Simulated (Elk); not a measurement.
**NaI under changes of volume**

One of the cells (33.899 Å³/atom); the others are scaled copies at fixed shape and fractional positions:

```xyz
2
Lattice="0.0000 3.2364 3.2364 3.2364 0.0000 3.2364 3.2364 3.2364 0.0000" Properties=species:S:1:pos:R:3 pbc="T T T"
I     3.2364    3.2364    3.2364
Na    0.0000    0.0000    0.0000
```

* Program: Elk 11.2.3 (patched build)
* Functional: PBEsol
* Potentials or basis: APW+lo converged
* rgkmax: 10
* k mesh: 7 × 7 × 7
* Occupations: fermi-dirac, width 0.05 eV
* Spin: no spin polarisation

| volume (Å³/atom) | energy over the lowest point (meV/atom) | gap on the mesh (eV) |
| --- | --- | --- |
| 31.865 | 1.47 | 3.67 |
| 32.543 | 0.00 | 3.61 |
| 33.221 | 0.10 | 3.56 |
| 33.899 | 1.59 | 3.51 |
| 34.577 | ? | ? |
| 35.255 | 8.14 | 3.41 |
| 35.933 | 12.94 | 3.37 |

Task: What does the run at 34.577 Å³/atom give?

Result: Energy over the lowest point 4.34 meV/atom; gap on the mesh 3.46 eV.

Worked out: A Birch-Murnaghan fit of order 3 (a polynomial in V^(-2/3)) to the other rows has its minimum at 32.83 Å³/atom with B0 = V·E''(V) = 17.0 GPa and B' = 4.7. It gives 4.32 meV/atom at 34.577 Å³/atom, against the run's 4.34. A straight line through the other rows of the gap, of slope -2.5 eV per unit of ln V (its deformation potential), gives 3.46 eV, against the run's 3.46.

Energies are extrapolated to zero smearing.

Caveats: spin-orbit coupling is left out, which moves the levels of the heavy elements; some core charge leaks from the spheres.

Cost: 7 timed runs behind this (PBEsol equation of state; inputs of 2 atoms) needed 46 to 54 s of wall time each (median 49 s), on 2 threads of Arm Neoverse V1. Launch command: `OMP_NUM_THREADS=2 elk`. The hosts were shared with other jobs.
